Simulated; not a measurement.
What DFT gives for SrHfO₃

```
CELL_PARAMETERS angstrom
4.15651 0.00000 0.00000
0.00000 4.15651 0.00000
0.00000 0.00000 4.15651
ATOMIC_POSITIONS crystal
O 0.50000 0.00000 0.00000
O 0.00000 0.50000 0.00000
O 0.00000 0.00000 0.50000
Sr 0.50000 0.50000 0.50000
Hf 0.00000 0.00000 0.00000
```

Method: PBE, no spin polarisation; PAW, plane waves to 420 eV, 6×6×6 Γ-centred mesh, fermi-dirac occupations (width 0.1 eV), atoms fixed.

Q: Give the Bader charges.

A: Bader charges in e: Sr +1.61, Hf +2.59, O -1.40. In the mean Hf gives up most and O takes most.

Q: Is it stable against the elements?

A: -3.29 eV an atom against the elements' usual phases (free molecules for gases, crystals otherwise, with no correction for O₂ or N₂), so it is bound against them; other compounds may still compete. Relaxing would lower it.

Q: Are the atoms at rest?

A: The forces vanish by the symmetry of the sites.

Q: Describe some of the short contacts.

A: O–Hf at 2.08 Å: least valence density 0.72 e/Å³ and ELF 0.20 there. Sr–O at 2.94 Å: least valence density 0.10 e/Å³ and ELF 0.05 there, a closed-shell (ionic or weak) contact. Both are smooth PAW fields, read partly inside the augmentation spheres.

Q: Is the cell too large or too small?

A: The pressure is -0.7 GPa (compression positive), so with the atoms held at these fractions the cell would first shrink.

Q: What is the band gap?

A: The gap is 3.76 eV, indirect (the least direct gap found is 4.00 eV). A semilocal functional usually gives too small a gap.

Q: What is the character of the valence top and the conduction bottom?

A: Within 0.7 eV of the edges, the states project mainly on O p (96 %) below the gap and on Hf d (86 %) above it.

Origin: a database entry at a rescaled volume.

The run behind this (5 atoms in its input) took 62 s (wall time) on one thread (processor not recorded). The program was a development build.
